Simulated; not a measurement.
The calculation used DFT PBE, scalar-relativistic, plane waves, PAW. Settings: cutoff 420 eV, Γ-centred meshes spaced at most about 0.3 Å⁻¹, and about 0.25 Å⁻¹ or finer for metals (2π included), Gaussian smearing. No spin polarisation.

These are static total energies at zero pressure.

Question: Which of these relaxed structures of TiGe2 is the lowest in energy?
A. Space group Immm (No. 71), orthorhombic, a = 3.729 Å, b = 5.075 Å, c = 6.138 Å. Around Ti lie 4 Ge at 2.62 Å and 4 Ge at 2.82 Å; Ge has 1 Ge at 2.46 Å, 2 Ti at 2.62 Å, 2 Ti at 2.82 Å and 4 Ge at 3.21 Å.
B. Space group P-3m1 (No. 164), trigonal, a = 3.000 Å, c = 6.561 Å. Ti has 6 Ge at 2.74 Å and 6 Ti at 3.00 Å; around Ge lie 3 Ti at 2.74 Å and 9 Ge at 2.89–3.00 Å.
C. Space group Fddd (No. 70), orthorhombic, a = 5.071 Å, b = 8.661 Å, c = 8.828 Å. Ti has 4 Ge at 2.64 Å, 6 Ge at 2.87–2.93 Å and 4 Ti at 3.34 Å; around Ge lie 2 Ti at 2.64 Å, 2 Ge at 2.66 Å, 3 Ti at 2.87–2.93 Å, 3 Ge at 2.90–2.92 Å and 4 Ge at 3.34 Å.

Answer: C. The next of these, B, lies 0.31 eV/atom higher. Counting Ge atoms around Ti (those within 1.25 times the shortest such distance or 1.15 times the sum of covalent radii): C has Ti 10; B has Ti 6; A has Ti 8. A holds Ge–Ge pairs (shortest 2.46 Å) (bonds between like non-metal atoms; other contacts aren't counted). Origin: A and B, invented; C, reached from a cell as deposited in COD.

Cells relaxed within their symmetry can be saddle points. Some types were kept out of the candidates beforehand, so the set may lack a known form.
